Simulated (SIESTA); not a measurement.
TePt:

```
Pt Te
1.0
     1.98157    1.14406    6.66103
    -1.98157    1.14406    6.66103
     0.00000   -2.28812    6.66103
Pt Te
2 2
Direct
  0.12967 0.12967 0.12967
  0.87033 0.87033 0.87033
  0.40200 0.40200 0.40200
  0.59800 0.59800 0.59800
```

| Item | Value |
| --- | --- |
| Program | SIESTA 5.4.2 |
| Task | single point |
| Functional | PBE |
| Potentials or basis | PseudoDojo 0.4 standard (PBE files) |
| Basis | DZP (energy shift 0.003 Ry; two zetas on semicore shells) |
| Grid cutoff | 800 Ry |
| Energy shift | 0.003 Ry |
| k mesh | 8 × 8 × 8 |
| Occupations | fermi-dirac, width 0.05 eV |
| Spin | no spin polarisation |

On this cell: pressure 8.2 GPa; largest force 0.911 eV/Å; band gap on the k mesh none (metal or under the smearing width).

The same run follows on a disturbed copy (atoms moved at random, drawn with an rms of 0.05 Å):

```
CELL_PARAMETERS angstrom
1.98157 1.14406 6.66103
-1.98157 1.14406 6.66103
0.00000 -2.28812 6.66103
ATOMIC_POSITIONS crystal
Pt 0.12634 0.13698 0.12194
Pt 0.85946 0.88660 0.86838
Te 0.40562 0.39882 0.40234
Te 0.59421 0.59596 0.59999
```

Problem. What does the disturbed cell give?

Solution. The energy (extrapolated to zero smearing) moves by +26.4 meV/atom; pressure 9.2 GPa; largest force 1.512 eV/Å; band gap on the k mesh none (metal or under the smearing width).

Forces in eV/Å, atoms in the order of the input:
```
Pt   0.156 -0.294  1.114
Pt   0.752 -0.196 -1.297
Te  -0.344  0.217 -1.146
Te  -0.564  0.273  1.329
```

Stress tensor (GPa, compression positive):
```
10.42 -0.14 -0.01
-0.14 10.08  0.27
-0.01  0.27  7.13
```

Caveats: short orbitals over semicore shells can move pressures by several GPa; the basis of atomic orbitals isn't converged, which shifts pressures, moduli and gaps.

Timing: of two timed runs behind this (PBE single point; inputs of 4 atoms), the shorter took 4.1 min of wall time and the longer 4.2 min, on one thread of Arm Neoverse V2. Launch command: `siesta TePt.fdf > TePt.out 2>&1`. The hosts were shared with other jobs, which can slow a run.
